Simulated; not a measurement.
**YbSe: the effect of target pressure**

Crystal: YbSe.

```xyz
2
Lattice="0.0000 2.9335 2.9335 2.9335 0.0000 2.9335 2.9335 2.9335 0.0000" Properties=species:S:1:pos:R:3 pbc="T T T"
Yb    0.0000    0.0000    0.0000
Se    2.9335    2.9335    2.9335
```

Alike in all runs:

```yaml
Program: an electronic-structure code
Task: relaxation of cell and atoms
Functional: r2SCAN
Potentials_or_basis: built-in PAW
Cutoff: "500 eV (not typed: the program's choice for these potentials)"
k_mesh: 8 × 8 × 8
Occupations: fermi-dirac, width 0.05 eV
Spin: collinear spin, ferromagnetic start
Starting_moments: "[1.0, 0.0] μB"
```

Each run relaxes the cell or the atoms first.

Q: One run gave: relaxed volume 23.89 Å³/atom. Which target pressure did it use?
A. 5 GPa
B. 2 GPa
C. 0 GPa
D. 20 GPa
E. 10 GPa

A: B.

```tsv
target pressure	relaxed volume (Å³/atom)
0 GPa	24.70
2 GPa	23.89
5 GPa	22.89
10 GPa	21.61
20 GPa	19.79
30 GPa	18.52
```

Caveats: the magnetic or orbital state may not be the lowest; the plane-wave basis is chosen anew once the cell has moved, so the energies of steps on either side of that aren't comparable; without U or exact exchange the f levels are misplaced, which can shift volumes; the PAW data sets come from PBE, with cores solved anew for the run's functional, which leaves a small shift of forces and pressure; the starting moments weren't kept; the volume moved by over 15 % (some runs).

Run times: 6 timed runs behind this (r2SCAN cell relaxation; inputs of 2 atoms) needed 17 to 33 s of wall time each (median 26 s), on 2 threads of Intel Xeon 6975P-C (Granite Rapids). Launch command: `dft run input.yaml --threads 2 --pin off --max-ram 5632MiB --backend cpu --events-out ev --progress --plain --runs-dir out`. The hosts were shared, and the program was a development build.
